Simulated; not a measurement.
# TiNi (P4/mmm): notebook, part 2 of 2

The steps go on from the part before.

## Step 4: Single point, PBEsol, collinear spin, ferromagnetic start

The input, input.yaml:

```yaml
crystal:
  lattice:
    - [2.735803, 0.0, 0.0]
    - [0.0, 2.735803, 0.0]
    - [0.0, 0.0, 3.58141]
  atoms:
    - { symbol: Ni, position: [0.0, 0.0, 0.0], spin: 1.0 }
    - { symbol: Ti, position: [0.5, 0.5, 0.5], spin: 1.0 }
hamiltonian:
  xc: pbesol
  pseudopotentials: { kind: paw }
magnetization:
  spin_polarized: true
  initial_magnetization: 2.0
  spin_locking: { lock_magnetization: hard }
kpoints:
  mp_grid: { grid: [8, 8, 6] }
scf:
  occupations: { method: fermi_dirac, width: 0.05 }
  lower_state_search: "off"
output:
  forces: true
  stress: true
  eigenvalues: true
```

Potentials or basis: built-in PAW.

Run with:

```
> dft run input.yaml --threads 2 --pin off --max-ram 5632MiB --backend cpu --events-out ev --progress --plain --runs-dir out
```

Output:

```text
Warning: output.stress: scf.convergence.dr2_threshold = 1e-7 eV (the SCF's general default) is looser than the 2e-10 eV advised for a printed stress (1e-10 eV for each atom of the cell: 2). What an SCF threshold leaves in a stress goes as its square root, and in the free energy as the threshold itself, and one threshold admits the most on a small cell: of the crystals measured, under no hybrid functional and no lock of the moments, on runs that ended without the residual-converged pass, on stresses that held no estimate of that error, the worst erred by over 100 MPa in a component at 1e-7 eV an atom and by under 5 at 1e-10. Set scf.convergence.dr2_threshold to 2e-10 eV or tighter. The threshold is an SCF's pass mark: one that does not reach it within its budget of iterations ends unconverged, or closes short of it on a stop that the run arms, and scf.convergence.dr2_threshold's page says what that costs each kind of run
Warning: RAYON_NUM_THREADS=2 ignored (pool sized by the plan → 2); use --threads N
Engine: dft, aarch64-unknown-linux-gnu
Pseudopotentials: kind: paw
Pseudopotential: Ni, paw, valence charge 18, recommended cutoff 420 eV (normal), Ni.paw
Pseudopotential: Ti, paw, valence charge 12, recommended cutoff 420 eV (normal), Ti.paw
Functional definition: PBEsol
  exchange = pbesol_x
  correlation = pbesol_c
Crystal: 2 atoms, lattice volume = 26.805 Å³
Basis set: ecut = 420 eV, 535 PW (Γ), exchange–correlation on 40×40×48 points (8 copies of the dense FFT grid, shifted against one another)
Bands: 20, of which v1, the nominal top of the filled ones, is band 15 counted from 1 (14 counted from 0)
Symmetry: 16 space group operations
Space group: P4/mmm (ITA 123), of the structure as read, at distance tolerance 3.0e-5 Å
Magnetic group: BNS 123.339 (UNI 999), of the structure as read, at distance tolerance 3.0e-5 Å
k-points: 60 of 384
Non-local potential: Ni, projectors of the file, l = 0: 3, l = 1: 2, l = 2: 3, l = 3: 1
Non-local potential: Ti, projectors of the file, l = 0: 3, l = 1: 2, l = 2: 3, l = 3: 1
PAW form: soft (Blöchl's): semilocal exchange-correlation on the pseudo side does not see the compensation charge
PAW frozen core: Ni, regenerated for the run's functional, and the local potential with it (the file was generated under x = pbe(κ = 0.804, μ = 0.2195149727645171), c = pbe(β = 0.06672455060314922))
PAW frozen core: Ti, regenerated for the run's functional, and the local potential with it (the file was generated under x = pbe(κ = 0.804, μ = 0.2195149727645171), c = pbe(β = 0.06672455060314922))
PAW one-centre angular grid: Ni, 590 points (default); XC on 64 Gauss nodes
PAW one-centre angular grid: Ti, 590 points (default); XC on 64 Gauss nodes
Initial density: superposition of atomic densities (chi_scale 0.1, normalization cell)
Starting moments: Σ|m| = 2 μB on 2 of 2 sites
Initial wavefunctions: pseudopotential atomic-orbital guess
Functional: x = pbesol(κ = 0.804, μ = 0.12345679012345678), c = pbesol(β = 0.046)
SCF iter   1: F=—  HF=-8279.531815 eV  |F-HF|=—  |Δ(HF+E_count)|=         —  Δρ=7.30e-2 (↑5.06e-2 ↓7.30e-2)  dr2=3.52e0  dr2_m=3.25e-1  M=2.000 μB ∫|m|=2.000 μB  β_m=0.30  ethr=3.10e-3  ⟨swp⟩=3.4  Hψ=8968  notcnv=0
[... 14 lines left out ...]
SCF converged after 12 iterations
Stability checked in part: among states of this total moment the steps that led to this state did not find it unstable. No probe was made; neither looks for a lower state of another moment (fixed_total_moment; see scf.lower_state_search)
Magnetization: 2.0000 μB (16.0000 up, 14.0000 down)
Absolute magnetization: 2.0000 μB (∫|ρ↑−ρ↓|, with the PAW one-centre terms)
Spin contamination: 0.0039 ħ² per cell (⟨S²⟩ above its minimum at these occupations)
Per-site moments (μB) at R_I (Å): [(0.6171892820130028, 1.0873842251019563), (0.9907229206141333, 1.0873842251019563)]
Free energy (F): -8279.192669 eV
Harris-Foulkes:  -8279.192669 eV  (|F-HF|=6.22e-10)
Internal energy: -8279.176630 eV  (E = F + TS)
E sigma→0 (E₀):  -8279.184649 eV
Entropy (-TS):   -0.016039 eV (-8.019 meV/atom)
Fermi energy:    15.999697 (↑ 16.470648, ↓ 15.528747) eV
--- Per-component energies (eV) ---
  E_band       = -447.997550
  E_kinetic    = 557.587014
  E_local      = -4597.967110  (includes V_loc(G=0)·N_el)
  E_nonlocal   = 644.718767
  E_hartree    = 1936.610875
  E_xc         = -182.151117
  E_vxc        = -232.129640  (∫ρ·V_xc dr)
  E_paw        = -2617.150474  (= ΣΔE_a)
  E_vpaw       = -693.428424  (= ΣTr[D̂ρ^β])
  E_aug_tail   = 0.000614  (compensation charges beyond the density's cutoff)
  E_ewald      = -4021.161872
  E_core_change = 0.336673  (= ΣΔE_core)
  E_smearing   = -0.016039  (= −TS)
  E_closure    = 0.000000  (closes the sum)
  Σ components = -8279.192669   (vs F -8279.192669, Δ=0.00e0)
--- Forces (eV/Å), atoms counted from 1 ---
  atom   1  Ni    -0.00000000     0.00000000     0.00000000
  atom   2  Ti     0.00000000    -0.00000000    -0.00000000
  max |Σ_I F_I| component: 5.01e-29 eV/Å
--- Stress (GPa, compression-positive) ---
        0.825961      -0.000000       0.000000
       -0.000000       0.825961      -0.000000
        0.000000      -0.000000      -4.966198
  P = ⅓ Tr σ = -1.1048 GPa (-11.048 kbar)
--- Band table (eV; the first three rows and the last of 120) ---
  k-point 0 ↑: bands = ["-87.3789", "-47.9730", "-47.8539", "-47.8539", "-40.7397", "-17.0905", "-16.7861", "-16.7861", "8.1032", "11.7526", "12.2269", "13.9498", "13.9498", "14.6488", "15.2687", "16.3249", "18.7459", "18.7459", "19.2605", "19.5422"]
  k-point 1 ↑: bands = ["-87.3789", "-47.9736", "-47.8539", "-47.8539", "-40.7382", "-17.1065", "-16.7859", "-16.7859", "8.4789", "11.8363", "12.3464", "14.0017", "14.0017", "14.6637", "15.1057", "15.8977", "18.4774", "18.4774", "18.7373", "19.2367"]
  k-point 2 ↑: bands = ["-87.3789", "-47.9749", "-47.8538", "-47.8538", "-40.7353", "-17.1385", "-16.7855", "-16.7855", "9.5214", "11.8495", "12.6380", "14.1178", "14.1178", "14.6679", "14.6941", "14.7275", "17.8543", "17.9770", "17.9770", "19.1888"]
  k-point 59 ↓: bands = ["-86.7270", "-47.3287", "-47.2639", "-47.2639", "-39.6492", "-16.3460", "-16.3460", "-16.1734", "13.2044", "13.7217", "13.7217", "13.9766", "14.9448", "15.0154", "15.0154", "15.7515", "19.4049", "21.3164", "23.2211", "25.0363"]
```

Wall time 2.5 s (2 threads of Arm Neoverse V2, shared host); peak memory 0.32 GiB.

What came out:

| Property | Result |
| --- | --- |
| Free energy | -8279.1927 eV |
| Pressure | -1.1 GPa |
| Net moment | 2.00 μB per cell |
| Absolute moment | 2.00 μB per cell |
| Site moments | Ni +0.62; Ti +0.99 μB |

Caveat: the total moment is fixed, so each spin has its own Fermi level; the PAW data sets come from PBE, with cores solved anew for the run's functional, which leaves a small shift of forces and pressure; the thresholds are loose for stress.

## Step 5: Single point, PBEsol, collinear spin, ferromagnetic start

The input, input.yaml:

```yaml
crystal:
  lattice:
    - [2.735803, 0.0, 0.0]
    - [0.0, 2.735803, 0.0]
    - [0.0, 0.0, 3.58141]
  atoms:
    - { symbol: Ni, position: [0.0, 0.0, 0.0], spin: 1.25 }
    - { symbol: Ti, position: [0.5, 0.5, 0.5], spin: 1.25 }
hamiltonian:
  xc: pbesol
  pseudopotentials: { kind: paw }
magnetization:
  spin_polarized: true
  initial_magnetization: 2.5
  spin_locking: { lock_magnetization: hard }
kpoints:
  mp_grid: { grid: [8, 8, 6] }
scf:
  occupations: { method: fermi_dirac, width: 0.05 }
  lower_state_search: "off"
output:
  forces: true
  stress: true
  eigenvalues: true
  write_density: true
  write_potential: true
  elf: true
  volumetric_format: npy
```

Run with:

```
> dft run input.yaml --threads 2 --pin off --max-ram 5632MiB --backend cpu --events-out ev --progress --plain --runs-dir out
```

Wall time 3.7 s (2 threads of Arm Neoverse V2, shared host); peak memory 0.33 GiB.

The run converged. Its results:

- Free energy: -8278.8751 eV
- Pressure: 2.0 GPa
- Net moment: 2.50 μB per cell
- Absolute moment: 2.50 μB per cell
- Site moments: Ni +0.85; Ti +1.14 μB

Stress tensor (GPa, compression positive):
```
 4.19  0.00  0.00
 0.00  4.19  0.00
 0.00  0.00 -2.34
```

Caveat: the total moment is fixed, so each spin has its own Fermi level; the PAW data sets come from PBE, with cores solved anew for the run's functional, which leaves a small shift of forces and pressure; the thresholds are loose for stress.

## Step 6: Single point, PBEsol, collinear spin, ferromagnetic start

The input, input.yaml:

```yaml
crystal:
  lattice:
    - [2.735803, 0.0, 0.0]
    - [0.0, 2.735803, 0.0]
    - [0.0, 0.0, 3.58141]
  atoms:
    - { symbol: Ni, position: [0.0, 0.0, 0.0], spin: 1.5 }
    - { symbol: Ti, position: [0.5, 0.5, 0.5], spin: 1.5 }
hamiltonian:
  xc: pbesol
  pseudopotentials: { kind: paw }
magnetization:
  spin_polarized: true
  initial_magnetization: 3.0
  spin_locking: { lock_magnetization: hard }
kpoints:
  mp_grid: { grid: [8, 8, 6] }
scf:
  occupations: { method: fermi_dirac, width: 0.05 }
  lower_state_search: "off"
output:
  forces: true
  stress: true
  eigenvalues: true
```

Potentials or basis: built-in PAW.

Run with:

```
> dft run input.yaml --threads 2 --pin off --max-ram 5632MiB --backend cpu --events-out ev --progress --plain --runs-dir out
```

Run time: 3.2 s. Hardware: 2 threads of Arm Neoverse V2, shared host; peak memory 0.33 GiB.

Results (log left out):

```yaml
Free_energy: -8278.4040 eV
Pressure: 5.8 GPa
Net_moment: 3.00 μB per cell
Absolute_moment: 3.00 μB per cell
Site_moments: Ni +1.06; Ti +1.32 μB
```

Stress tensor (GPa, compression positive):
```
6.43 0.00 0.00
0.00 6.43 0.00
0.00 0.00 4.49
```

Caveat: the total moment is fixed, so each spin has its own Fermi level; the PAW data sets come from PBE, with cores solved anew for the run's functional, which leaves a small shift of forces and pressure; the thresholds are loose for stress.

## Step 7: Single point, PBEsol, collinear spin, ferromagnetic start

input.yaml: that of step 6 with these lines changed.

```diff
@@ -6,4 +6,4 @@
   atoms:
-    - { symbol: Ni, position: [0.0, 0.0, 0.0], spin: 1.5 }
-    - { symbol: Ti, position: [0.5, 0.5, 0.5], spin: 1.5 }
+    - { symbol: Ni, position: [0.0, 0.0, 0.0], spin: 2.0 }
+    - { symbol: Ti, position: [0.5, 0.5, 0.5], spin: 2.0 }
 hamiltonian:
@@ -13,3 +13,3 @@
   spin_polarized: true
-  initial_magnetization: 3.0
+  initial_magnetization: 4.0
   spin_locking: { lock_magnetization: hard }
```

Run with:

```
> dft run input.yaml --threads 2 --pin off --max-ram 5632MiB --backend cpu --events-out ev --progress --plain --runs-dir out
```

Wall time 2.7 s (2 threads of Arm Neoverse V2, shared host); peak memory 0.33 GiB.

It converged, with:

| Quantity | Value |
| --- | --- |
| Free energy | -8276.9894 eV |
| Pressure | 16.3 GPa |
| Net moment | 4.00 μB per cell |
| Absolute moment | 4.00 μB per cell |
| Site moments | Ni +1.42; Ti +1.70 μB |

Stress tensor (GPa, compression positive):
```
15.02  0.00  0.00
 0.00 15.02  0.00
 0.00  0.00 18.92
```

Caveat: the total moment is fixed, so each spin has its own Fermi level; the PAW data sets come from PBE, with cores solved anew for the run's functional, which leaves a small shift of forces and pressure; the thresholds are loose for stress.

## Step 8: Overview

```tsv
fixed moment (μB)	pressure (GPa)	moment (μB)
1.0	-4.9	1.00
1.5	-3.4	1.50
2.0	-1.1	2.00
2.5	2.0	2.50
3.0	5.8	3.00
4.0	16.3	4.00
```

Alike in all rows: task single point; level PBEsol; potentials or basis built-in PAW; spin collinear, ferromagnetic start; cell as given; k mesh 8 × 8 × 6; cutoff (eV) 420; smearing fermi-dirac 0.05 eV.

Caveats: the total moment is fixed, so each spin has its own Fermi level; the PAW data sets come from PBE, with cores solved anew for the run's functional, which leaves a small shift of forces and pressure; the thresholds are loose for stress.

Total energies depend on the potentials used, so only differences within one code and one set of settings carry meaning.
